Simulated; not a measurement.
Input, command and steps of a relaxation.

```yaml
crystal:
  lattice:
    - [2.926, -1.739, 0.0]
    - [2.926, 1.739, 0.0]
    - [-1.65238, 0.0, 5.24067]
  atoms:
    - { symbol: Ag, position: [0.0, 0.5, 0.0] }
    - { symbol: Ag, position: [0.5, 0.0, 0.5] }
    - { symbol: O, position: [0.916, 0.084, 0.25] }
    - { symbol: O, position: [0.084, 0.916, 0.75] }
basis:
  ecutwfc: 420
kpoints:
  mp_grid: { grid: [14, 14, 8] }
hamiltonian:
  xc: pbesol
scf:
  occupations: { method: gaussian, width: 0.1 }
output:
  forces: true
  stress: true
  eigenvalues: true
relax:
  adjacent_minimum: "off"
  f_tol: 0.01
  max_steps: 40
```

```bash
dft run input.yaml --threads 1 --pin off --max-ram 2560MiB --backend cpu --events-out ev --progress --plain --runs-dir out
```

These are results of DFT PBEsol, scalar-relativistic, plane waves, PAW, not measurements.

Of 4 frames 4 are shown, positions in Å and forces in eV/Å; the SCF threshold varies from step to step.

```xyz
4
Lattice="2.9260 -1.7390 0.0000 2.9260 1.7390 0.0000 -1.6524 0.0000 5.2407" Properties=species:S:1:pos:R:3:forces:R:3 pbc="T T T" step=1 free_energy_over_end_meV_per_atom=11.77
Ag    1.4630    0.8695    0.0000    0.0000    0.0000    0.0000
Ag    0.6368   -0.8695    2.6203    0.0000    0.0000    0.0000
O     2.5129   -1.4468    1.3102    0.0000    0.5042    0.0000
O     1.6867    1.4468    3.9305    0.0000   -0.5042    0.0000
4
Lattice="2.9260 -1.7390 0.0000 2.9260 1.7390 0.0000 -1.6524 0.0000 5.2407" Properties=species:S:1:pos:R:3:forces:R:3 pbc="T T T" step=2 free_energy_over_end_meV_per_atom=4.84
Ag    1.4630    0.8695    0.0000    0.0000    0.0000    0.0000
Ag    0.6368   -0.8695    2.6203    0.0000    0.0000    0.0000
O     2.5129   -1.4130    1.3102    0.0000    0.3153    0.0000
O     1.6867    1.4130    3.9305    0.0000   -0.3153    0.0000
4
Lattice="2.9260 -1.7390 0.0000 2.9260 1.7390 0.0000 -1.6524 0.0000 5.2407" Properties=species:S:1:pos:R:3:forces:R:3 pbc="T T T" step=3 free_energy_over_end_meV_per_atom=0.03
Ag    1.4630    0.8695    0.0000    0.0000    0.0000    0.0000
Ag    0.6368   -0.8695    2.6203    0.0000    0.0000    0.0000
O     2.5129   -1.3552    1.3102    0.0000    0.0246    0.0000
O     1.6867    1.3552    3.9305    0.0000   -0.0246    0.0000
4
Lattice="2.9260 -1.7390 0.0000 2.9260 1.7390 0.0000 -1.6524 0.0000 5.2407" Properties=species:S:1:pos:R:3:forces:R:3 pbc="T T T" step=4 free_energy_over_end_meV_per_atom=0.00
Ag    1.4630    0.8695    0.0000    0.0000    0.0000    0.0000
Ag    0.6368   -0.8695    2.6203    0.0000    0.0000    0.0000
O     2.5129   -1.3498    1.3102    0.0000    0.0000    0.0000
O     1.6867    1.3498    3.9305    0.0000    0.0000    0.0000
```

Time: 2.1 min on 1 thread of Arm Neoverse V1 (shared host), peak memory 0.7 GiB.

Spin polarisation was left out, and a magnetic state may lie lower.